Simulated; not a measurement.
# Structure relaxation of ZnPd2

These are results of DFT PBE, scalar-relativistic, plane waves, PAW, not measurements.

The start is a database structure of ZnPd2, space group Pnma (No. 62).

Input of the last, converged step (default PAW datasets):

```yaml
crystal:
  lattice:
    - [5.4146885196, 0.0, 0.0]
    - [0.0, 4.1985234, 0.0]
    - [0.0, 0.0, 7.8143896852]
  atoms:
    - { symbol: Zn, position: [0.3148603962, 0.25, 0.9007153317] }
    - { symbol: Zn, position: [0.8148603962, 0.25, 0.5992846683] }
    - { symbol: Zn, position: [0.6851396038, 0.75, 0.0992846683] }
    - { symbol: Zn, position: [0.1851396038, 0.75, 0.4007153317] }
    - { symbol: Pd, position: [0.8288118224, 0.25, 0.9306685998] }
    - { symbol: Pd, position: [0.3288118224, 0.25, 0.5693314002] }
    - { symbol: Pd, position: [0.1711881776, 0.75, 0.0693314002] }
    - { symbol: Pd, position: [0.6711881776, 0.75, 0.4306685998] }
    - { symbol: Pd, position: [0.9593796417, 0.25, 0.2764739038] }
    - { symbol: Pd, position: [0.4593796417, 0.25, 0.2235260962] }
    - { symbol: Pd, position: [0.0406203583, 0.75, 0.7235260962] }
    - { symbol: Pd, position: [0.5406203583, 0.75, 0.7764739038] }
basis:
  ecutwfc: 420
kpoints:
  mp_grid: { grid: [8, 10, 6] }
hamiltonian:
  xc: pbe
scf:
  occupations: { method: gaussian, width: 0.1 }
output:
  forces: true
  stress: true
  eigenvalues: true
relax:
  adjacent_minimum: "off"
  f_tol: 0.01
  max_steps: 80
  cell: { stress_tol: 0.05 }
```

Launched as:

```bash
dft run input.yaml --threads 1 --pin off --max-ram 2560MiB --backend cpu --events-out ev --progress --plain --runs-dir out
```

It took 13 min on 1 thread of Intel(R) Xeon(R) Platinum 8488C (Sapphire Rapids) (shared host), peak memory 1.7 GiB.

End of the output:

```
SCF converged after 9 iterations
Free energy (F): -69064.362803 eV
Harris-Foulkes:  -69064.362803 eV  (|F-HF|=1.46e-11)
Internal energy: -69064.342354 eV  (E = F + TS)
E sigma→0 (E₀):  -69064.352579 eV
Entropy (-TS):   -0.020449 eV (-1.704 meV/atom)
Fermi energy:    16.706230 eV
--- Per-component energies (eV) ---
  E_band       = -1020.368372
  E_kinetic    = 4641.704301
  E_local      = -20726.506104  (includes V_loc(G=0)·N_el)
  E_nonlocal   = 4188.476273
  E_hartree    = 8499.629349
  E_xc         = -1901.492447
  E_vxc        = -1905.204882  (∫ρ·V_xc dr)
  E_paw        = -37310.757132  (= ΣΔE_a)
  E_vpaw       = -4218.096645  (= ΣTr[D̂ρ^β])
  E_aug_tail   = -0.000018  (compensation charges beyond the density's cutoff)
  E_ewald      = -26455.396577
  E_smearing   = -0.020449  (= −TS)
  E_closure    =  0.000000  (closes the sum)
  Σ components = -69064.362803   (vs F -69064.362803, Δ=0.00e0)
--- Forces (eV/Å), atoms counted from 1 ---
  atom   1  Zn     0.00002585     0.00000000    -0.00011663
  atom   2  Zn     0.00002585     0.00000000     0.00011663
  atom   3  Zn    -0.00002585     0.00000000     0.00011663
  atom   4  Zn    -0.00002585     0.00000000    -0.00011663
  atom   5  Pd    -0.00001366     0.00000000     0.00005338
  atom   6  Pd    -0.00001366     0.00000000    -0.00005338
  atom   7  Pd     0.00001366     0.00000000    -0.00005338
  atom   8  Pd     0.00001366     0.00000000     0.00005338
  atom   9  Pd     0.00011436     0.00000000    -0.00002033
  atom  10  Pd     0.00011436     0.00000000     0.00002033
  atom  11  Pd    -0.00011436     0.00000000     0.00002033
  atom  12  Pd    -0.00011436     0.00000000    -0.00002033
  max |Σ_I F_I| component: 4.34e-19 eV/Å
--- Stress (GPa, compression-positive) ---
       -0.001342       0.000000       0.000000
        0.000000       0.001230       0.000000
        0.000000       0.000000      -0.001772
  P = ⅓ Tr σ = -0.0006 GPa (-0.006 kbar)
--- Relaxed structure (5 steps of the walk, 5 accepted, 1 SCFs on fresh bases) ---
  F+E_penalty+E_count = -69064.36280294 eV   max|allowed force component| = 1.166e-4 eV/Å   (the final SCF, on the basis selected at the relaxed cell)
  cell:  # Å, volume = 177.5728 Å³
    - [5.402734, 0.000000, 0.000000]
    - [0.000000, 4.188918, 0.000000]
    - [0.000000, 0.000000, 7.846231]
  atoms:
    - { symbol: Zn, position: [0.316735, 0.250000, 0.900659] }
    - { symbol: Zn, position: [0.816735, 0.250000, 0.599341] }
    - { symbol: Zn, position: [0.683265, 0.750000, 0.099341] }
    - { symbol: Zn, position: [0.183265, 0.750000, 0.400659] }
    - { symbol: Pd, position: [0.829043, 0.250000, 0.930477] }
    - { symbol: Pd, position: [0.329043, 0.250000, 0.569523] }
    - { symbol: Pd, position: [0.170957, 0.750000, 0.069523] }
    - { symbol: Pd, position: [0.670957, 0.750000, 0.430477] }
    - { symbol: Pd, position: [0.956970, 0.250000, 0.275171] }
    - { symbol: Pd, position: [0.456970, 0.250000, 0.224829] }
    - { symbol: Pd, position: [0.043030, 0.750000, 0.724829] }
    - { symbol: Pd, position: [0.543030, 0.750000, 0.775171] }
```

Absolute energies hang on the potentials; compare differences alone.

The result has space group Pnma (No. 62). Zn has 10 Pd at 2.60–2.91 Å; Pd on Wyckoff site c (4 atoms of the primitive cell) has 5 Zn at 2.60–2.78 Å and 8 Pd at 2.79–3.06 Å; Pd on Wyckoff site c (4 atoms of the primitive cell) has 3 Zn at 2.62–2.65 Å, 7 Pd at 2.73–2.89 Å, 2 Zn at 2.91 Å and 1 Pd at 3.06 Å.

Against the elements it lies at -0.45 eV/atom. The zero of energy is the elements' standard structures at the same level; no fitted shifts are applied.

The k mesh leaves about 4 meV/atom of noise in metals.

A structure relaxed within its symmetry needn't be a true minimum.